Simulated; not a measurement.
**Rb₂TiSi₃O₉ — coordination and O-17 quadrupole coupling**

Cell: a Materials Project structure (computed, not necessarily an observed phase), taken as it stands.

```
Rb Ti Si O
1.0
     7.00225    0.00000    0.00000
    -3.50112    6.06412    0.00000
     0.00000    0.00000   10.10434
Rb Ti Si O
4 2 6 18
Cartesian
  3.5011 2.0214 9.4980
  0.0000 4.0427 4.4459
  0.0000 4.0427 0.6063
  3.5011 2.0214 5.6585
  0.0000 0.0000 0.0000
  0.0000 0.0000 5.0522
  4.8411 0.8522 2.5261
  1.6825 4.6186 7.5783
  -0.3425 2.2977 7.5783
  3.8436 3.7664 2.5261
  1.8186 1.4455 2.5261
  -1.3400 5.2119 7.5783
  -1.9075 5.8224 8.9629
  1.0062 1.2592 3.9107
  4.0885 4.5632 3.9107
  -0.5874 1.5010 8.9629
  2.4950 4.8049 8.9629
  5.4087 0.2418 3.9107
  5.4087 0.2418 1.1415
  2.4950 4.8049 6.1936
  -0.5874 1.5010 6.1936
  4.0885 4.5632 1.1415
  1.0062 1.2592 1.1415
  -1.9075 5.8224 6.1936
  -1.4590 3.5513 7.5783
  3.1972 0.5121 2.5261
  2.3460 3.0392 2.5261
  1.1551 3.0250 7.5783
  0.3039 5.5520 7.5783
  4.9601 2.5128 2.5261
```

Atoms are numbered from 1 in the order listed; like atoms form one site, named after its first atom.

Method: Kohn–Sham DFT, r2SCAN, plane waves and PAW, scalar-relativistic, 500 eV cutoff, Γ-centred 4×4×3 k-points, Fermi–Dirac smearing 0.02 eV.

Q(O-17) = -25.58 mb.

Q: Order the O environments from the weakest to the strongest quadrupole coupling.
A. O13: 1 Si at 1.62 Å, 1 Ti at 1.98 Å, angle 146°; also 2 Rb at 3.01–3.14 Å
B. O25: 2 Si at 1.66–1.68 Å, angle 134°; also 2 Rb at 3.19 Å

A: A (3.74 MHz, η = 0.08), B (5.04 MHz, η = 0.39).

At O13 V_zz points along the shorter of its two bonds, to Si (within 8°). At O25 V_zz runs parallel to the line that joins its two neighbours (within 1°).

At this cell the principal stresses reach 5 GPa in size with r2SCAN, which can matter for small gradients. The largest force is 0.4 eV/Å, so the atoms aren't at the calculated equilibrium and relaxing them would move these values.

Timing: the run behind this (30 atoms in its input) took 87 s on one thread of Arm Neoverse V2. The command was `dft run input.yaml --threads 1 --pin off --max-ram 2560MiB --backend cpu --events-out ev --progress --plain --runs-dir out`. The host was shared, and the program was a development build.
